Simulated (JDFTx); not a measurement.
Crystal: Nd.

```
Nd
1.0
    -2.07547    2.07547    2.07547
     2.07547   -2.07547    2.07547
     2.07547    2.07547   -2.07547
Nd
1
Direct
  0.00000 0.00000 0.00000
```

This isn't the form of Nd at room conditions, which is double hcp.

* Program: JDFTx 1.7.0 (patched build)
* Task: single point
* Functional: PBE
* Potentials or basis: PseudoDojo-SR-PBE-0.4 3+ lanthanide files with smoothed tails
* Cutoff: 680 eV
* Density cutoff: 2721 eV
* k mesh: 9 × 9 × 9
* Occupations: fermi-dirac, width 0.05 eV
* Spin: no spin polarisation

On this cell: pressure -0.4 GPa; band gap on the k mesh none (metal or under the smearing width).

The same run follows on a disturbed copy (cell strained at random at fixed volume):

```
CELL_PARAMETERS angstrom
-2.10593 2.05570 2.07595
2.04240 -2.10896 2.06568
2.10587 2.10890 -2.12921
ATOMIC_POSITIONS crystal
Nd 0.99119 0.00194 0.98349
```

**Question.** What changes?

**Answer.** The energy (extrapolated to zero smearing) moves by -0.2 meV/atom; pressure -0.4 GPa; band gap on the k mesh none (metal or under the smearing width).

Stress tensor (GPa, compression positive):
```
-0.48 -0.05  0.22
-0.05 -0.25  0.19
 0.22  0.19 -0.58
```

Caveats: the 4f electrons are frozen in the core as for a trivalent ion, so they carry no moment and show no levels.

Timing: of two timed runs behind this (PBE single point), the shorter took 11 s of wall time and the longer 1.9 min, on one thread of Arm Neoverse V2. Launch command: `jdftx -c 1 -i Nd.in -o Nd.out`. The hosts were shared with other jobs.
